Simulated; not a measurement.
# CaMnO3 (Pm-3m): reference runs, part 2 of 2

## Step 7: Single point, PBE, collinear spin, ferromagnetic start, 10.99 Å³/atom

input.yaml reads:

```yaml
crystal:
  lattice:
    - [3.801716, 0.0, 0.0]
    - [0.0, 3.801716, 0.0]
    - [0.0, 0.0, 3.801716]
  atoms:
    - { symbol: Mn, position: [0.0, 0.0, 0.0], spin: 4.0 }
    - { symbol: Ca, position: [0.5, 0.5, 0.5] }
    - { symbol: O, position: [0.0, 0.0, 0.5] }
    - { symbol: O, position: [0.0, 0.5, 0.0] }
    - { symbol: O, position: [0.5, 0.0, 0.0] }
hamiltonian:
  xc: pbe
  pseudopotentials: { kind: paw }
magnetization:
  spin_polarized: true
kpoints:
  mp_grid: { grid: [7, 7, 7] }
scf:
  occupations: { method: fermi_dirac, width: 0.05 }
output:
  forces: true
  stress: true
  eigenvalues: true
  write_density: true
  write_potential: true
  elf: true
  volumetric_format: npy
```

Potentials or basis: built-in PAW.

On the command line:

```bash
$ dft run input.yaml --threads 2 --pin off --max-ram 5120MiB --backend cpu --events-out ev --progress --plain --runs-dir out
```

The program printed:

```text
Warning: RAYON_NUM_THREADS=2 ignored (pool sized by the plan → 2); use --threads N
Engine: dft, aarch64-unknown-linux-gnu
Pseudopotentials: kind: paw
Pseudopotential: Mn, paw, valence charge 15, recommended cutoff 420 eV (normal), Mn.paw
Pseudopotential: Ca, paw, valence charge 10, recommended cutoff 420 eV (normal), Ca.paw
Pseudopotential: O, paw, valence charge 6, recommended cutoff 420 eV (normal), O.paw
Functional definition: PBE
  parameter kappa = 0.804
  parameter beta = 0.06672455060314922
  exchange = pbe_x(kappa = kappa, mu = beta*pi^2/3)
  correlation = pbe_c(beta = beta)
Crystal: 5 atoms, lattice volume = 54.946 Å³
Basis set: ecut = 420 eV, 1045 PW (Γ), exchange–correlation on 54×54×54 points (8 copies of the dense FFT grid, shifted against one another)
Bands: 29, of which v1, the nominal top of the filled ones, is band 22 counted from 1 (21 counted from 0)
Symmetry: 48 space group operations
Space group: Pm-3m (ITA 221), of the structure as read, at distance tolerance 3.8e-5 Å
Magnetic group: BNS 221.92 (UNI 1594), of the structure as read, at distance tolerance 3.8e-5 Å
k-points: 20 of 343
Non-local potential: Mn, projectors of the file, l = 0: 3, l = 1: 2, l = 2: 3, l = 3: 1
[... 38 lines left out ...]
--- Per-component energies (eV) ---
  E_band       = -392.117365
  E_kinetic    = 1102.610547
  E_local      = -3826.324753  (includes V_loc(G=0)·N_el)
  E_nonlocal   = 444.264014
  E_hartree    = 1473.691676
  E_xc         = -473.049125
  E_vxc        = -600.248202  (∫ρ·V_xc dr)
  E_paw        = -2626.977475  (= ΣΔE_a)
  E_vpaw       = -459.808574  (= ΣTr[D̂ρ^β])
  E_aug_tail   = 0.007400  (compensation charges beyond the density's cutoff)
  E_ewald      = -3515.841093
  E_smearing   = -0.010962  (= −TS)
  E_closure    = 0.000000  (closes the sum)
  Σ components = -7421.629771   (vs F -7421.629771, Δ=0.00e0)
--- Forces (eV/Å), atoms counted from 1 ---
  atom   1  Mn     0.00000000     0.00000000     0.00000000
  atom   2  Ca     0.00000000    -0.00000000    -0.00000000
  atom   3  O      0.00000000    -0.00000000     0.00000000
  atom   4  O      0.00000000    -0.00000000     0.00000000
  atom   5  O      0.00000000    -0.00000000     0.00000000
  max |Σ_I F_I| component: 4.58e-29 eV/Å
--- Stress (GPa, compression-positive) ---
       -4.598152       0.000000       0.000000
        0.000000      -4.598152       0.000000
        0.000000       0.000000      -4.598152
  P = ⅓ Tr σ = -4.5982 GPa (-45.982 kbar)
--- Band table (eV; the first three rows and the last of 40) ---
  k-point 0 ↑: bands = ["-71.5734", "-40.2634", "-40.2634", "-40.2634", "-29.3290", "-10.2932", "-10.2932", "-10.2932", "-8.6802", "-7.1236", "-7.1236", "5.5344", "5.5344", "5.5344", "7.3592", "7.3592", "7.3592", "8.2974", "8.2974", "8.2974", "8.9189", "8.9189", "8.9189", "9.5648", "9.5648", "14.6214", "14.6214", "15.4502", "16.2195"]
  k-point 1 ↑: bands = ["-71.5734", "-40.2644", "-40.2633", "-40.2633", "-29.3273", "-10.3795", "-10.2901", "-10.2901", "-8.5292", "-7.1155", "-7.1153", "5.1913", "5.5402", "5.5402", "6.9854", "6.9854", "7.3659", "8.0395", "8.1254", "8.5213", "8.5213", "9.0493", "9.0493", "9.5676", "10.5324", "14.8576", "14.9077", "15.8979", "16.2201"]
  k-point 2 ↑: bands = ["-71.5734", "-40.2665", "-40.2632", "-40.2632", "-29.3236", "-10.5451", "-10.2830", "-10.2830", "-8.1785", "-7.1329", "-7.0972", "4.4889", "5.5817", "5.5817", "6.4316", "6.4316", "7.2005", "7.3810", "7.7817", "8.5841", "8.5841", "9.4755", "9.4755", "9.5720", "11.5353", "15.4479", "15.5228", "16.2216", "16.8367"]
  k-point 19 ↓: bands = ["-68.5386", "-37.3165", "-37.3165", "-37.3165", "-29.2961", "-10.3878", "-10.3740", "-10.3740", "-7.0623", "-6.9958", "-6.9958", "3.6993", "4.8082", "4.8082", "5.2565", "5.3300", "5.3300", "9.6153", "9.6153", "9.7125", "12.4205", "12.4380", "12.4380", "15.2108", "15.2108", "15.8941", "15.9605", "15.9605", "17.0786"]
```

v_z.tsv:

```text
# z_ang	v_es[eV]	v_tot_up[eV]	v_tot_dn[eV]
# format = dft-planar-average/11
# xc	pbe
# density_cutoff_ev	1680
# datasets	Mn=:simpson_from_first_knot:soft	Ca=:simpson_from_first_knot:soft	O=:simpson_from_first_knot:soft
# lattice	3.801716000	0.000000000	0.000000000
# lattice	0.000000000	3.801716000	0.000000000
# lattice	0.000000000	0.000000000	3.801716000
# sites	5
# site	25	0.000000000	0.000000000	0.000000000
# site	20	1.900858000	1.900858000	1.900858000
# site	8	0.000000000	0.000000000	1.900858000
# site	8	0.000000000	1.900858000	0.000000000
# site	8	1.900858000	0.000000000	0.000000000
0.000000	-3.509679e0	-1.811281e1	-1.795701e1
0.140804	-2.722368e0	-1.714227e1	-1.689584e1
0.281609	-5.209811e-1	-1.436574e1	-1.396739e1
0.422413	2.533871e0	-1.032362e1	-9.787689e0
0.563217	6.064274e0	-5.467479e0	-4.945337e0
0.704021	8.968460e0	-1.213076e0	-7.258503e-1
[... 19 lines left out ...]
3.520107	-5.209811e-1	-1.436574e1	-1.396739e1
3.660912	-2.722368e0	-1.714227e1	-1.689584e1
```

Run time: 3.7 s. Hardware: 2 threads of Arm Neoverse V1, shared host; peak memory 0.35 GiB.

Results:

- Free energy: -7421.6298 eV
- Pressure: -4.6 GPa
- Band gap on the k mesh: none (metal or under the smearing width)
- Net moment: 3.01 μB per cell
- Absolute moment: 3.15 μB per cell
- Site moments: Mn +2.36; Ca +0.01; O +0.08 μB

Caveat: the pressure holds a Pulay correction of +0.7 GPa for the finite cutoff; a cell with one magnetic atom can't hold antiferromagnetic order, which such compounds often take; semilocal functionals often make such compounds metallic where correlation or magnetic order opens a gap, which also shifts bond lengths.

## Step 8: Single point, PBE, collinear spin, ferromagnetic start, 11.21 Å³/atom (volume scaled by 1.02)

input.yaml, as its differences from that of step 7:

```diff
@@ -2,5 +2,5 @@
   lattice:
-    - [3.801716, 0.0, 0.0]
-    - [0.0, 3.801716, 0.0]
-    - [0.0, 0.0, 3.801716]
+    - [3.8268936609, 0.0, 0.0]
+    - [0.0, 3.8268936609, 0.0]
+    - [0.0, 0.0, 3.8268936609]
   atoms:
@@ -24,5 +24 @@
   eigenvalues: true
-  write_density: true
-  write_potential: true
-  elf: true
-  volumetric_format: npy
```

On the command line:

```bash
$ dft run input.yaml --threads 2 --pin off --max-ram 5120MiB --backend cpu --events-out ev --progress --plain --runs-dir out
```

Wall time 3.2 s (2 threads of Arm Neoverse V1, shared host); peak memory 0.35 GiB.

Results (log left out):

| Quantity | Value |
| --- | --- |
| Free energy | -7421.5878 eV |
| Pressure | -7.5 GPa |
| Band gap on the k mesh | none (metal or under the smearing width) |
| Net moment | 3.02 μB per cell |
| Absolute moment | 3.17 μB per cell |
| Site moments | Mn +2.39; Ca +0.01; O +0.08 μB |

Caveat: the pressure holds a Pulay correction of +0.7 GPa for the finite cutoff; a cell with one magnetic atom can't hold antiferromagnetic order, which such compounds often take; semilocal functionals often make such compounds metallic where correlation or magnetic order opens a gap, which also shifts bond lengths.

## Step 9: Single point, PBE, collinear spin, ferromagnetic start, 11.43 Å³/atom (volume scaled by 1.04)

input.yaml, as its differences from that of step 8:

```diff
@@ -2,5 +2,5 @@
   lattice:
-    - [3.8268936609, 0.0, 0.0]
-    - [0.0, 3.8268936609, 0.0]
-    - [0.0, 0.0, 3.8268936609]
+    - [3.8517443161, 0.0, 0.0]
+    - [0.0, 3.8517443161, 0.0]
+    - [0.0, 0.0, 3.8517443161]
   atoms:
@@ -24 +24,5 @@
   eigenvalues: true
+  write_density: true
+  write_potential: true
+  elf: true
+  volumetric_format: npy
```

Potentials or basis: built-in PAW.

On the command line:

```bash
$ dft run input.yaml --threads 2 --pin off --max-ram 5120MiB --backend cpu --events-out ev --progress --plain --runs-dir out
```

It took 3.8 s on 2 threads of Arm Neoverse V1, shared host; peak memory 0.36 GiB.

The run converged. Its results:

| Property | Result |
| --- | --- |
| Free energy | -7421.5271 eV |
| Pressure | -10.1 GPa |
| Band gap on the k mesh | none (metal or under the smearing width) |
| Net moment | 3.04 μB per cell |
| Absolute moment | 3.20 μB per cell |
| Site moments | Mn +2.41; Ca +0.01; O +0.08 μB |

Caveat: the pressure holds a Pulay correction of +0.6 GPa for the finite cutoff; a cell with one magnetic atom can't hold antiferromagnetic order, which such compounds often take; semilocal functionals often make such compounds metallic where correlation or magnetic order opens a gap, which also shifts bond lengths.

## Step 10: Single point, PBE, collinear spin, ferromagnetic start, 11.65 Å³/atom (volume scaled by 1.06)

input.yaml, as its differences from that of step 9:

```diff
@@ -2,5 +2,5 @@
   lattice:
-    - [3.8517443161, 0.0, 0.0]
-    - [0.0, 3.8517443161, 0.0]
-    - [0.0, 0.0, 3.8517443161]
+    - [3.8762783808, 0.0, 0.0]
+    - [0.0, 3.8762783808, 0.0]
+    - [0.0, 0.0, 3.8762783808]
   atoms:
```

On the command line:

```bash
$ dft run input.yaml --threads 2 --pin off --max-ram 5120MiB --backend cpu --events-out ev --progress --plain --runs-dir out
```

Run time: 4.5 s. Hardware: 2 threads of Arm Neoverse V1, shared host; peak memory 0.36 GiB.

The run converged. Its results:

```
Free energy            : -7421.4497 eV
Pressure               : -12.4 GPa
Band gap on the k mesh : none (metal or under the smearing width)
Net moment             : 3.06 μB per cell
Absolute moment        : 3.23 μB per cell
Site moments           : Mn +2.44; Ca +0.01; O +0.08 μB
```

Caveat: the pressure holds a Pulay correction of +0.6 GPa for the finite cutoff; a cell with one magnetic atom can't hold antiferromagnetic order, which such compounds often take; semilocal functionals often make such compounds metallic where correlation or magnetic order opens a gap, which also shifts bond lengths.

## Step 11: Equation of state, PBE, collinear spin, ferromagnetic start

No new run: the results of the series are fitted here.

What came out:

```
Equilibrium volume                      : 10.69 Å³/atom
Bulk modulus                            : 178 GPa
Pressure derivative of the bulk modulus : 4.8 (rough: it moves with the points fitted)
```

Energy against volume, from the lowest point:
```tsv
volume (Å³/atom)	energy (meV/atom)
10.330	6.88
10.550	0.80
10.769	0.00
10.989	4.09
11.209	12.48
11.429	24.62
11.649	40.09
```

## Step 12: Summary

| task | cell | gap on the mesh (eV) | pressure (GPa) | moment (μB) |
| --- | --- | --- | --- | --- |
| single point | as given | none | -4.6 | 3.01 |
| single point | atoms moved at random, drawn with an rms of 0.05 Å | none | -4.1 | 3.01 |
| equation of state | as given | - | - | - |

Alike in all rows: level PBE; potentials or basis built-in PAW; spin collinear, ferromagnetic start; k mesh 7 × 7 × 7; cutoff (eV) 420; smearing fermi-dirac 0.05 eV.

Caveats: a cell with one magnetic atom can't hold antiferromagnetic order, which such compounds often take (some runs); semilocal functionals often make such compounds metallic where correlation or magnetic order opens a gap, which also shifts bond lengths (some runs).

Total energies depend on the potentials used, so only differences within one code and one set of settings carry meaning.
